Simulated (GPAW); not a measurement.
Runs of GPAW 26.7.0 on TePtSe. The structure is trigonal, space group P3m1 (No. 156). Conventional cell: a = 3.908 Å, b = 3.908 Å, c = 5.342 Å, α = 90.00°, β = 90.00°, γ = 120.00°. Around Pt (site symmetry 3m) lie 3 Se at 2.59 Å and 3 Te at 2.65 Å. Te (site symmetry 3m) has 3 Pt at 2.65 Å as nearest neighbours. Around Se (site symmetry 3m) lie 3 Pt at 2.59 Å. The cell comes from a database or a generator and needn't be the stable form of this composition.

```tsv
task	level	potentials or basis	cell	k mesh	optimizer	fmax	max steps	convergence	band path	gap on the mesh (eV)	pressure (GPa)	relaxed volume (Å³/atom)	largest force (eV/Å)
relaxation of cell and atoms	PBEsol+D3(BJ)+ATM	PAW data sets generated in the run's folder for this functional, pw	relaxed	6 × 6 × 4	BFGS	0.02 eV/Å	60	density=1e-05 forces=0.0001	-	none	0.1	(a)	0.02
relaxation of cell and atoms	PBEsol+D4	PAW data sets generated in the run's folder for this functional, pw	relaxed	6 × 6 × 4	BFGS	0.02 eV/Å	60	density=1e-05 forces=0.0001	-	none	0.0	21.12	0.01
relaxation of cell and atoms	LDA	the program's PAW data sets (release 1.2.1) made for this functional, pw	relaxed	8 × 8 × 5	BFGS	0.02 eV/Å	60	density=1e-05 forces=0.0001	-	none	0.1	(b)	0.01
single point	PBEsol	PAW data sets generated in the run's folder for this functional, pw	as given	8 × 8 × 5	-	-	-	-	-	none	-2.8	-	0.09
band structure	LDA	the program's PAW data sets (release 1.2.1) made for this functional, pw	as given	6 × 6 × 4	-	-	-	-	GMKGALHA,LM,KH	-	-5.1	-	0.24
```

Alike in all rows: no spin polarisation; cutoff (eV) 600; smearing fermi-dirac 0.05 eV.

Task: Estimate the missing entries.

Result: (a) 20.89; (b) 21.17.

Caveats: the real-space grid changes only in steps as the cell moves (some runs); pairwise dispersion overbinds metals, which lowers pressure and volume (some runs).

A k mesh can miss the band edges, and the runs leave out spin-orbit coupling on Pt, Se, Te.

A gap of «none» marks a metal or a gap under the smearing width.

Not every run made on this cell is shown here.

Run times: 5 timed runs behind this (inputs of 3 atoms) took 47 s to 11 min of wall time each (median 6.9 min), on one thread of Arm Neoverse V1 or Arm Neoverse V2. Among them: PBEsol single point, 47 s; LDA band structure, 86 s; LDA cell relaxation, 8.4 min; PBEsol+D4 cell relaxation, 11 min. The times give a sense of scale, and aren't a controlled comparison. The hosts were shared, so the times are rough.
